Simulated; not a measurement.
**MnCl₂: frozen-core PAW against all-electron methods**

```
Mn Cl
1.0
     1.84300    1.06406    5.82333
    -1.84300    1.06406    5.82333
     0.00000   -2.12811    5.82333
Mn Cl
1 2
Direct
  0.00000 0.00000 0.00000
  0.25000 0.25000 0.25000
  0.75000 0.75000 0.75000
```

Atoms are numbered in the order listed.

The cell is COD entry 9009130, as deposited and not checked against the literature; nothing was relaxed. Its inner coordinates are ideal values, not refined ones.

Semilocal functionals without U often leave such compounds metallic or with too small a gap, and the real magnetic order may differ.

Other magnetic orders may lie lower; this is the state that the run reached.

Levels of theory: DFT, PBE, PAW with the program's default frozen-core files, scalar-relativistic; DFT, PBE, all-electron PAW with datasets made for the crystal, scalar-relativistic; DFT, PBE, all-electron LAPW, scalar-relativistic.

For PAW: a Γ-centred 11×11×11 k mesh, Fermi–Dirac smearing of 0.05 eV, cutoff 420 eV, spin-polarised from start moments Mn1 4 μB. The crystal-made all-electron datasets (AE datasets) take a cutoff of 240 eV at this cell. LAPW targets a basis error of 1 meV/atom. The runs share mesh, smearing and spin set-up. Plane-wave (PAW) pressures include the program's estimate of the Pulay term.

Stress and pressure are positive in compression.

Levels count from the top of the valence band.

```json
{"quantity": "pressure (GPa)", "PAW": "-0.64", "AE datasets": "-0.63", "LAPW": "-0.63"}
{"quantity": "stress xx (GPa)", "PAW": "-0.43", "AE datasets": "-0.42", "LAPW": "-0.42"}
{"quantity": "stress zz (GPa)", "PAW": "-1.07", "AE datasets": "-1.06", "LAPW": "-1.06"}
{"quantity": "force on Cl2, z (eV/Å)", "PAW": "0.531", "AE datasets": "0.529", "LAPW": "0.529"}
{"quantity": "band gap (eV)", "PAW": "1.705", "AE datasets": "1.708", "LAPW": "1.709"}
{"quantity": "moment of the cell (μB)", "PAW": "5.000", "AE datasets": "5.000", "LAPW": "5.000"}
{"quantity": "highest filled spin-up level at H2 (eV)", "PAW": "-0.293", "AE datasets": "-0.294", "LAPW": "-0.294"}
{"quantity": "lowest empty spin-up level at H2 (eV)", "PAW": "5.347", "AE datasets": "5.348", "LAPW": "5.348"}
{"quantity": "highest filled spin-up level at T (eV)", "PAW": "-0.023", "AE datasets": "-0.024", "LAPW": "-0.024"}
{"quantity": "lowest empty spin-up level at T (eV)", "PAW": "4.534", "AE datasets": "4.537", "LAPW": "4.537"}
{"quantity": "highest filled spin-up level at S2 (eV)", "PAW": "-0.309", "AE datasets": "-0.309", "LAPW": "-0.309"}
{"quantity": "lowest empty spin-up level at S2 (eV)", "PAW": "5.375", "AE datasets": "5.375", "LAPW": "5.376"}
```

Time and hardware: 3 timed runs behind this (inputs of 3 atoms) took 34 to 86 s of wall time each, on one thread (processor not recorded). The program was a development build.
